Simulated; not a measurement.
The system is Pa.

```
Pa
1.0
    -1.96250    1.96250    1.61900
     1.96250   -1.96250    1.61900
     1.96250    1.96250   -1.61900
Pa
1
Direct
  0.00000 0.00000 0.00000
```

Base run:

```yaml
Program: an electronic-structure code
Functional: PBEsol
Potentials_or_basis: all-electron LAPW, scalar-relativistic
Cutoff: 207 eV
Density_cutoff: 827 eV
Basis_error_allowed: 0.001 eV/atom
k_mesh: 11 × 11 × 11
Occupations: fermi-dirac, width 0.05 eV
Spin: no spin polarisation
```

Its results: pressure -6.0 GPa.

Question: After a change of settings the same cell gave: pressure -2.0 GPa. Which change was it?
A. functional from PBEsol to r2SCAN
B. k mesh from 11 × 11 × 11 to 8 × 8 × 8
C. potentials or basis from all-electron LAPW, scalar-relativistic to all-electron PAW datasets made for the crystal
D. potentials or basis from all-electron LAPW, scalar-relativistic to all-electron LAPW, non-relativistic

Answer: A.

Caveats: an open f shell can end in a state above the lowest.

Not every run made on this cell is shown here.

Cost: 8 timed runs behind this took 6.5 to 23 s of wall time each (median 12 s), on 2 threads of various AMD EPYC and Intel Xeon processors. The hosts were shared, and the program was a development build.
